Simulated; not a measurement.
NbTe2:

```
Te Nb
1.0
     3.72046    0.00000    0.00000
    -1.86023    3.22202    0.00000
     0.00000    0.00000    7.14827
Te Nb
2 1
Direct
  0.33333 0.66667 0.25437
  0.66667 0.33333 0.74563
  0.00000 0.00000 0.00000
```

Measurements of this composition are mostly on another form, of space group No. 12.

```yaml
Program: an electronic-structure code
Task: relaxation of cell and atoms
Functional: PBEsol
Dispersion: D3(BJ)
Potentials_or_basis: built-in PAW
Cutoff: "420 eV (not typed: the program's choice for these potentials)"
k_mesh: 8 × 8 × 4
Occupations: fermi-dirac, width 0.05 eV
Spin: no spin polarisation
```

At the start: volume 28.56 Å³/atom.

**Question.** Where does the relaxation end?

**Answer.** It ends after 7 steps and the volume is 23.62 Å³/atom (-17.3 %); space group P-3m1 (No. 164, to 0.05 Å).

Step by step:
```tsv
step	energy change (eV)	largest force (eV/Å)	volume (Å³)
1	0.0000	0.1155	85.69
2	-0.2513	0.4888	75.00
3	-0.3223	0.1498	70.39
4	-0.3403	0.0995	70.65
5	-0.3414	0.0152	70.87
6	-0.3414	0.0002	70.86
7	-0.3394	0.0005	70.86
```

Final structure:
```xyz
3
Lattice="3.5725 0.0000 0.0000 -1.7863 3.0939 0.0000 0.0000 0.0000 6.4105" Properties=species:S:1:pos:R:3 pbc="T T T"
Te    0.0000    2.0626    1.8296
Te    1.7863    1.0313    4.5809
Nb    0.0000    0.0000    0.0000
```

Caveat: the volume moved by over 15 %; the plane-wave basis is chosen anew once the cell has moved, so the energies of steps on either side of that aren't comparable; the PAW data sets come from PBE, with cores solved anew for the run's functional, which leaves a small shift of forces and pressure.

Timing: the PBEsol+D3(BJ) cell relaxation behind this (3 atoms in its input) took 26 s (wall time) on 2 threads of Intel Xeon at 2.7 GHz, with a peak memory of 0.44 GiB. Launch command: `dft run input.yaml --threads 2 --pin off --max-ram 5632MiB --backend cpu --events-out ev --progress --plain --runs-dir out`. The host was shared, and the program was a development build.
